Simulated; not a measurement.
A (110) slab of SnSb (Fm-3m (No. 225)), 6 planes, outer planes SnSb (top) and SnSb (bottom), with 12 atoms (Sn6Sb6) in a surface cell of A = 26.201 Å², as cut from the bulk:

```
CELL_PARAMETERS angstrom
4.30430 0.00000 0.00000
0.00000 6.08720 0.00000
0.00000 0.00000 25.76075
ATOMIC_POSITIONS crystal
Sn 0.50000 0.50000 0.29114
Sb 0.50000 0.00000 0.29114
Sn 0.00000 0.00000 0.37468
Sb 0.00000 0.50000 0.37468
Sn 0.50000 0.50000 0.45823
Sb 0.50000 0.00000 0.45823
Sn 0.00000 0.00000 0.54177
Sb 0.00000 0.50000 0.54177
Sn 0.50000 0.50000 0.62532
Sb 0.50000 0.00000 0.62532
Sn 0.00000 0.00000 0.70886
Sb 0.00000 0.50000 0.70886
```

These are results of an electronic-structure code, DFT PBEsol, scalar-relativistic, plane waves, PAW, not measurements. Plane waves to 420 eV, a k mesh through Γ of 8×6×1 on the computed 12-atom cell and Gaussian smearing (0.10 eV); no spin polarisation. The cell repeats along c with a dipole correction in the vacuum.

Against the same 12 atoms in the bulk, the slab as cut lies 1.873 eV higher and the relaxed slab 1.658 eV higher.

(1) Work out the surface energy before and after relaxation.

(2) What is the ideal work of this cut, per area?

## Answers

(1) The slab has two faces, so γ = (E_slab − N·E_bulk)/(2A), the mean of both. As cut: 1.873/(2 × 26.201) = 0.0357 eV/Å², and 1 eV/Å² = 16.02 J/m², so γ = 0.57 J/m². Relaxed: 1.658/(2 × 26.201) = 0.0316 eV/Å² = 0.51 J/m². Relaxation recovers 11 % of the cost of cutting.

(2) Griffith's ideal work is 2γ: 1.15 J/m² if the new faces stay rigid, 1.01 J/m² if they relax. One thickness was run, 6 planes, so γ can still shift with it.

Wall times, where recorded: PBEsol cell relaxation (2 atoms), 19 s; PBEsol single point (2 runs, 2 to 12 atoms), 11 s to 2.2 min each; PBEsol relaxation (12 atoms), 11 min. They ran on one thread (processor not recorded). The times give a sense of scale, and aren't a controlled comparison. The program was a development build.
